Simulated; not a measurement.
Input and command of a plane-wave DFT calculation:

```yaml
crystal:
  lattice:
    - [0.0, 2.1890312003, 2.1890312003]
    - [2.1890312003, 0.0, 2.1890312003]
    - [2.1890312003, 2.1890312003, 0.0]
  atoms:
    - { symbol: Ti, position: [0.0, 0.0, 0.0] }
    - { symbol: H, position: [0.25, 0.25, 0.25] }
    - { symbol: H, position: [0.75, 0.75, 0.75] }
basis:
  ecutwfc: 420
kpoints:
  mp_grid: { grid: [16, 16, 16] }
hamiltonian:
  xc: pbe
scf:
  occupations: { method: gaussian, width: 0.1 }
output:
  forces: true
  stress: true
  eigenvalues: true
```

```bash
dft run input.yaml --threads 1 --pin off --max-ram 2560MiB --backend cpu --events-out ev --progress --plain --runs-dir out
```

Processor: Arm Neoverse V1, 1 thread, on a host shared with other jobs.

Estimate time, memory and problem size.

About 2.2 s on 1 thread of Arm Neoverse V1 (shared host), peak memory 0.31 GiB. It solves 11 bands at 145 k points (the mesh reduced by the symmetry that the task leaves, which can be less than the crystal's) with about 411 plane waves, in 6 SCF iterations.
